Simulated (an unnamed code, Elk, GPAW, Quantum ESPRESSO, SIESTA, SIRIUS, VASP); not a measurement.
**NaI: programs and potentials compared**

```xyz
2
Lattice="0.0000 3.2364 3.2364 3.2364 0.0000 3.2364 3.2364 3.2364 0.0000" Properties=species:S:1:pos:R:3 pbc="T T T"
I     3.2364    3.2364    3.2364
Na    0.0000    0.0000    0.0000
```

Alike in all runs: task band structure; functional PBE; k mesh 7 × 7 × 7; occupations fermi-dirac, width 0.05 eV; no spin polarisation; no spin-orbit coupling. Pressure is positive in compression and, in plane waves, holds the error of the finite cutoff. Gaps are the smaller of the mesh's and the band path's.

```csv
program and potentials,plane-wave cutoff (eV),notes,band gap (eV),pressure (GPa)
"SIESTA, files PseudoDojo sr-pbe-0.4.1-standard, DZP (energy shift 0.003 Ry; two zetas on semicore shells)",-,atomic basis; 8 valence electrons an atom on average,3.76,0.59
"VASP, PBE PAW files I_GW, Na_sv_GW, 550 eV",550,8 valence electrons an atom on average,?,?
"Quantum ESPRESSO, PseudoDojo 0.4.1 SR PBE standard",1197,8 valence electrons an atom on average,3.64,0.42
"SIRIUS, all-electron FP-LAPW (ZORA valence), apw+lo standard",-,-,3.64,-
"GPAW, GPAW PAW data sets (gpaw-data 1.2.1)",800,7 valence electrons an atom on average,3.66,0.44
"SIRIUS, all-electron FP-LAPW (Koelling-Harmon valence), apw+lo standard",-,-,3.64,-
"Elk, all-electron APW+lo",-,-,3.65,-
"VASP, PBE PAW files I, Na_pv, 520 eV",520,7 valence electrons an atom on average,3.64,0.43
"unnamed code, all-electron LAPW, scalar-relativistic",-,-,3.64,0.43
"VASP, PBE PAW files I, Na, 500 eV",500,4 valence electrons an atom on average,3.63,0.23
```

Estimate from the other rows what the run with VASP, PBE PAW files I_GW, Na_sv_GW, 550 eV gave.

Band gap 3.64 eV; pressure 0.18 GPa. The other rows, which needn't bracket it: band gap 3.63 to 3.76; pressure 0.23 to 0.59.

Timing (inputs of 2 atoms): PBE band structure in the unnamed code, 6.8 s on one thread. The hosts were shared with other jobs. The unnamed code was a development build. The version of Quantum ESPRESSO was 7.5.
